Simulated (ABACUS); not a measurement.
**SnS under changes of volume**

One of the cells (24.863 Å³/atom); the others are scaled copies at fixed shape and fractional positions:

```
Sn S
1.0
     2.07400   -5.74000    0.00000
     2.07400    5.74000    0.00000
     0.00000    0.00000    4.17700
Sn S
2 2
Cartesian
  2.0740 4.3624 3.1327
  2.0740 -4.3624 1.0442
  2.0740 1.7335 3.1327
  2.0740 -1.7335 1.0442
```

Measurements of this composition are mostly on another form, of space group No. 62.

- Program: ABACUS 3.10.1
- Functional: PBEsol
- Potentials or basis: PseudoDojo NC SR 0.4.1 PBEsol standard
- Cutoff: 993 eV
- Density cutoff: 3973 eV
- Basis: plane waves
- k mesh: 7 × 7 × 7
- Occupations: fermi-dirac, width 0.05 eV
- Spin: no spin polarisation

```csv
volume (Å³/atom),energy over the lowest point (meV/atom),pressure (GPa),gap on the mesh (eV),largest force (eV/Å)
23.371,0.00,-0.8,0.55,0.183
23.869,4.57,-2.1,0.63,0.232
24.366,?,?,?,?
24.863,24.22,-4.2,0.78,0.452
25.360,38.55,-5.0,0.85,0.551
25.858,55.45,-5.8,0.90,0.643
26.355,74.65,-6.5,0.94,0.730
```

Question: What does the run at 24.366 Å³/atom give?

Answer: Energy over the lowest point 12.78 meV/atom; pressure -3.2 GPa; gap on the mesh 0.71 eV; largest force 0.346 eV/Å.

Worked out: A Birch-Murnaghan fit of order 3 (a polynomial in V^(-2/3)) to the other rows has its minimum at 23.06 Å³/atom, just outside them, with B0 = V·E''(V) = 65 GPa and B' = 4.4 at fixed shape and positions, which overstates the stiffness. It gives 12.78 meV/atom at 24.366 Å³/atom, against the run's 12.78, and -dE/dV = -3.2 GPa, against -3.2. A parabola through the other rows of the gap, of slope 3.63 eV per unit of ln V there, gives 0.71 eV, against the run's 0.71.

Energies are extrapolated to zero smearing.

Caveats: spin-orbit coupling is left out, which moves the levels of the heavy elements; an odd mesh through Γ misses points on the zone boundary, where band edges often lie; the cell was measured hot, at 905 K.

Time and hardware: 7 timed runs behind this (PBEsol equation of state; inputs of 4 atoms) took 63 to 71 s of wall time each (median 66 s), on 4 MPI ranks of AMD EPYC 7R43 (Zen 3). Launch command: `OMP_NUM_THREADS=1 mpirun -np 4 abacus > log`. The hosts were shared with other jobs, which can slow a run.
